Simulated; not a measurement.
**TaN as a strained film**

All numbers below come from an electronic-structure code, DFT PBEsol, scalar-relativistic, plane waves, PAW. Settings: 420 eV cutoff, 16×16×12 k-mesh, Gaussian smearing of 0.10 eV, no spin polarisation.

The relaxed crystal:

```xyz
4
Lattice="2.1878 2.1878 0.0000 -2.1878 2.1878 0.0000 0.0000 0.0000 4.3757" Properties=species:S:1:pos:R:3 pbc="T T T"
Ta    0.0000    2.1878    0.0000
Ta    0.0000    0.0000    2.1878
N     0.0000    0.0000    0.0000
N     0.0000    2.1878    2.1878
```

The a-b plane is strained alike in both directions, as on a substrate, while c and the atoms relax within the symmetry that the strain leaves. Stress is positive in compression; energies are free energies at the smearing used, per atom. In a metal the modulus and the response of c depend on the k mesh and the smearing, and in simple metals such as Al they can be off by tens of per cent.

Spin–orbit coupling is left out, which can shift energies with elements as heavy as these.

| strain (%) | c (Å) | σ in plane (GPa) | ΔE (meV/atom) |
| --- | --- | --- | --- |
| -4.5 | 4.4827 | 49.81 | 132.04 |
| -3.0 | 4.4385 | 30.56 | 55.13 |
| -1.5 | 4.4063 | 13.75 | 12.83 |
| +0.0 | 4.3757 | -0.04 | 0.00 |
| +1.5 | 4.3474 | -11.30 | 11.42 |
| +3.0 | 4.3281 | -21.31 | 44.19 |
| +4.5 | 4.3064 | -28.80 | 94.95 |

Question: Get the biaxial modulus twice, from the stresses and from the energies of the innermost pair.

Answer: From stress: M = −Δσ/Δε = (13.75 − (-11.30)) / 0.030 = 835 GPa. Two in-plane directions each store σε/2, so the energy density is Mε²: M = (mean ΔE)/(V ε²) = 12.13 meV / (10.472 Å³ × 0.015²) × 0.16022 GPa Å³/meV = 825 GPa. The two agree.

Question: How well does Mε², with M from the stresses, predict the outermost points?

Answer: 110.5 meV predicted against 132.0 computed at -4.5 %; 110.5 meV predicted against 95.0 computed at +4.5 %. Compression costs more than stretching, the usual sign of bonds that stiffen as they shorten.

Question: How does c respond, and up to what thickness can a film with 1 % or 2 % misfit stay coherent on a thick substrate?

Answer: c answers with ε_c = −0.45 ε. In an isotropic solid that ratio is 2ν/(1 − ν), so ν = r/(2 + r) = 0.18. A film of thickness h stores Mε²h per area, 83.5 mJ/m² per nm at 1 %. The Matthews–Blakeslee balance for pure edge misfit dislocations, h = b/(8πf(1 + ν)) × (ln(h/b) + 1), with b taken as the in-plane vector a = 3.09 Å, solved by iteration, gives 3.6 nm at f = 1 % and 1.2 nm at 2 %. This is an isotropic estimate in which the moduli cancel; the real Burgers vector, glide system, anisotropy and slow kinetics can shift it by a factor of a few, mostly upward.

This rock-salt form isn't the usual stable structure of the compound.

Wall-clock times with 4 atoms in the input, where recorded: PBEsol single point, 8.9 s on one thread of Intel Xeon 6975P-C (Granite Rapids); PBEsol cell relaxation (6 runs), 18 to 41 s each on one thread of AMD EPYC 9R45 (Zen 5). Launch command: `dft run input.yaml --threads 1 --pin off --max-ram 2560MiB --backend cpu --events-out ev --progress --plain --runs-dir out`. The times give a sense of scale, and aren't a controlled comparison. The hosts were shared with other jobs. The program was a development build.
